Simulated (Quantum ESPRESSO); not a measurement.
# CaSi2 under changes of volume

One of the cells (22.250 Å³/atom); the others are scaled copies at fixed shape and fractional positions:

```
CELL_PARAMETERS angstrom
3.85000 0.00000 0.00000
-1.92500 3.33420 0.00000
0.00000 0.00000 5.20000
ATOMIC_POSITIONS crystal
Ca 0.00000 0.00000 0.00000
Si 0.66667 0.33333 0.60000
Si 0.33333 0.66667 0.40000
```

Measurements of this composition are mostly on another form, of space group No. 166.

* Program: Quantum ESPRESSO 7.5
* Functional: PBE
* Potentials or basis: SSSP 1.3 efficiency PBE
* Cutoff: 748 eV
* Density cutoff: 5987 eV
* k mesh: 8 × 8 × 5
* Occupations: fermi-dirac, width 0.05 eV
* Spin: no spin polarisation

| volume (Å³/atom) | energy over the lowest point (meV/atom) | pressure (GPa) | largest force (eV/Å) |
| --- | --- | --- | --- |
| 20.915 | ? | ? | ? |
| 21.360 | 1.83 | 1.3 | 0.816 |
| 21.805 | 0.00 | 0.0 | 0.837 |
| 22.250 | 1.79 | -1.3 | 0.857 |
| 22.695 | 6.85 | -2.4 | 0.873 |
| 23.140 | 14.85 | -3.4 | 0.887 |
| 23.585 | 25.50 | -4.3 | 0.898 |

Problem. What does the run at 20.915 Å³/atom give?

Solution. Energy over the lowest point 7.66 meV/atom; pressure 2.9 GPa; largest force 0.790 eV/Å.

Worked out: A Birch-Murnaghan fit of order 3 (a polynomial in V^(-2/3)) to the other rows has its minimum at 21.80 Å³/atom with B0 = V·E''(V) = 64 GPa and B' = 4.1 at fixed shape and positions, which overstates the stiffness. It gives 7.69 meV/atom at 20.915 Å³/atom, against the run's 7.66, and -dE/dV = 2.9 GPa, against 2.9.

Energies are extrapolated to zero smearing.

Time and hardware: 7 timed runs behind this (PBE single point; inputs of 3 atoms) needed 39 to 45 s of wall time each (median 43 s), on one thread of Arm Neoverse V1. Launch command: `OMP_NUM_THREADS=1 pw.x -in pw.in > pw.out`. The hosts were shared with other jobs.
